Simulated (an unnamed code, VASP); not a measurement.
# GaCo: VASP beside the unnamed code

```
Ga Co
1.0
     2.88188    0.00000    0.00000
     0.00000    2.88188    0.00000
     0.00000    0.00000    2.88188
Ga Co
1 1
Direct
  0.50000 0.50000 0.50000
  0.00000 0.00000 0.00000
```

The cell comes from a database or a generator and needn't be the stable form of this composition.

Alike in both runs: functional PBE; k mesh 6 × 6 × 6; occupations gaussian, width 0.1 eV; collinear spin.

The unnamed code relaxed the structure, and its values are those at the end. VASP's run is a single point on that final structure, the one shown.

```csv
,VASP,unnamed code
version,VASP 6.6.1,unnamed code
potentials or method,"VASP PAW PBE potentials, release 64 (Ga_d, Co)","scalar-relativistic, plane waves, PAW"
plane-wave cutoff (eV),520,420
valence electrons in the cell,22,30
```

The unnamed code gave:

| Item | Value |
| --- | --- |
| gap on the k mesh at the Fermi level (eV) | none |
| pressure (GPa) | 0.2 |
| net moment per atom (μB) | 0.12 |
| size of the moment on the site where the two differ most (μB) | 0.29 |

Question: What did VASP give for the same quantities?

Answer: gap on the k mesh at the Fermi level (eV): none; pressure (GPa): 0.4; net moment per atom (μB): 0.12; size of the moment on the site where the two differ most (μB): 0.28.

Site moments also hang on the region over which each program counts them. A gap of «none» marks a metal or a gap that the smearing closes. The two sets of potentials don't hold the same shells in valence.

Caveats: the k mesh is coarse (spacing up to 0.36 Å⁻¹), so the values aren't converged.
